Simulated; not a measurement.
The system is MnSe.

```
CELL_PARAMETERS angstrom
0.00000 2.91000 2.91000
2.91000 0.00000 2.91000
2.91000 2.91000 0.00000
ATOMIC_POSITIONS crystal
Se 0.75000 0.75000 0.75000
Mn 0.00000 0.00000 0.00000
```

Base run:

| Property | Result |
| --- | --- |
| Program | unnamed code |
| Functional | PBEsol |
| Potentials or basis | all-electron LAPW, scalar-relativistic |
| Cutoff | 285 eV (chosen from the basis error) |
| Basis error allowed | 0.001 eV/atom |
| k mesh | 8 × 8 × 8 |
| Occupations | fermi-dirac, width 0.05 eV |
| Spin | collinear spin, ferromagnetic start |
| Starting moments | [0.0, 4.0] μB |
| Hubbard terms | Mn d U = 8 eV |

Its results: band gap on the k mesh 0.94 eV, direct; pressure 6.2 GPa; net moment 5.00 μB per cell; site moments Se -0.02; Mn +4.68 μB.

**Question.** The run is repeated on the same cell with these changes: hubbard terms from Mn d U = 8 eV to none. What comes out?

**Answer.** Band gap on the k mesh none (metal or under the smearing width); pressure -0.3 GPa; net moment 4.87 μB per cell; site moments Se +0.10; Mn +4.35 μB.

The U term pushes filled and empty states of the shell apart.

Caveats: a cell with one magnetic atom can't hold antiferromagnetic order, which such compounds often take; the magnetic state may not be the lowest (some runs); U is the effective U less J, on atomic orbitals that reach past the spheres (some runs); semilocal functionals often make such compounds metallic where correlation or magnetic order opens a gap, which also shifts bond lengths (some runs).

Cost: of two timed runs behind this (inputs of 2 atoms), the shorter took 18 s of wall time and the longer 20 s, on 2 threads of Arm Neoverse V2. Launch command: `dft run input.yaml --threads 2 --pin off --max-ram 6144MiB --backend cpu --events-out ev --progress --plain --runs-dir out`. The hosts were shared with other jobs. The program was a development build.
